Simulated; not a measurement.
Property card for TiCo₃

Method: DFT PBE, scalar-relativistic, plane waves, PAW.

Settings: cutoff 420 eV, Γ-centred mesh 12×12×12 on the computed 4-atom cell, Gaussian smearing of 0.10 eV; collinear spin from starting moments -0.43 1.22 1.22 1.22 μB.

The structure is relaxed at this level of theory with its symmetry kept. Whether it is the stable form of this composition wasn't checked.

```cif
data_structure
_symmetry_space_group_name_H-M 'Pm-3m'
_symmetry_Int_Tables_number 221
_cell_length_a 3.6047
_cell_length_b 3.6047
_cell_length_c 3.6047
_cell_angle_alpha 90.000
_cell_angle_beta 90.000
_cell_angle_gamma 90.000
_cell_volume 46.84
loop_
_atom_site_label
_atom_site_type_symbol
_atom_site_symmetry_multiplicity
_atom_site_Wyckoff_symbol
_atom_site_fract_x
_atom_site_fract_y
_atom_site_fract_z
_atom_site_occupancy
Ti1 Ti 1 a 0.00000 0.00000 0.00000 1
Co1 Co 3 c 0.00000 0.50000 0.50000 1
```

```
Space group                                                       : Pm-3m (No. 221)
Volume per atom                                                   : 11.71 Å³
Formation energy from the elements' standard states (uncorrected) : -0.261 eV/atom
Kohn–Sham band gap                                                : none (metal)
Density of states at the Fermi level                              : 4.59 states/eV per cell
Löwdin character within 0.5 eV of the Fermi level                 : Co 3d 86 %, Ti 3d 7 %
Bader charges (e)                                                 : Ti (1 in the cell) 1.28, Co (3 in the cell) -0.43
Total moment                                                      : 2.68 μB per cell
Site moments (μB; atoms counted from 1 over the whole cell)       : Ti (atom 1) -0.39, Co (atom 2) 1.11, Co (atom 3) 1.11, Co (atom 4) 1.11
```

Only this magnetic start was tried.

Timing: 11 of the runs behind this (inputs of 2 to 4 atoms) needed 5.6 to 87 s of wall time each (median 41 s), on 1 to 4 threads of Intel Xeon 6975P-C (Granite Rapids), where recorded. Among them: PBE single point (7 runs), 18 to 55 s each on one thread; PBE cell relaxation, 87 s on one thread. Launch command of the longest: `dft run input.yaml --threads 1 --pin off --max-ram 2560MiB --backend cpu --events-out ev --progress --plain --runs-dir out`. Each time covers all that its run computed. Some hosts were shared with other jobs. The program was a development build.
